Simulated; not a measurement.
**RbBiF₄, one structure, two calculations**

Cell: a Materials Project structure (computed, not necessarily an observed phase), atoms as given.

Space group Fd-3m:1 (No. 227); a = 12.0719 Å.

```csv
site,Wyckoff,site symmetry,x,y,z
Rb,16c,.-3m,0.3750,0.3750,0.1250
Bi,16d,.-3m,0.1250,0.3750,0.8750
F9,48f,2.mm,0.2500,0.2500,0.9626
F16,8a,-43m,0.7500,0.7500,0.2500
F21,8b,-43m,0.2500,0.2500,0.7500
```

One atom of each set is listed; the run and its k-mesh use a cell of 24 atoms with edges of 8.54, 8.54, 8.54 Å.

First run. Computed with an electronic-structure code: DFT, PBE, plane waves and PAW, scalar-relativistic, 420 eV cutoff, Γ-centred 4×4×4 k-points, Fermi–Dirac smearing 0.02 eV.

| site | V_zz (10²¹ V/m²) | η |
| --- | --- | --- |
| Rb | -9.51 | 0.00 |
| Bi | 2.33 | 0.00 |
| F9 | 8.29 | 0.05 |

Second run. The same atoms and settings, except that spin–orbit coupling is included (fully relativistic PAW files).

Q: What does the second run give?

A: 

| site | V_zz | η | change of V_zz |
| --- | --- | --- | --- |
| Rb | -9.52 | 0.00 | -0.01 |
| Bi | 2.48 | 0.00 | +0.15 |
| F9 | 8.72 | 0.07 | +0.43 |

The largest change of V_zz is on F9, from 8.29 to 8.72. In per cent, |V_zz| changes by 0 on Rb, +7 on Bi, +5 on F (all sites that start above 0.5). Sites without a gradient aren't listed.

Of two timed runs behind this (inputs of 24 atoms), the shorter needed 52 s of wall time and the longer 11 min, on one thread of Arm Neoverse V1. Launch command: `dft run input.yaml --threads 1 --pin off --max-ram 3072MiB --backend cpu --events-out ev --progress --plain --runs-dir out`. The hosts were shared, and the program was a development build.
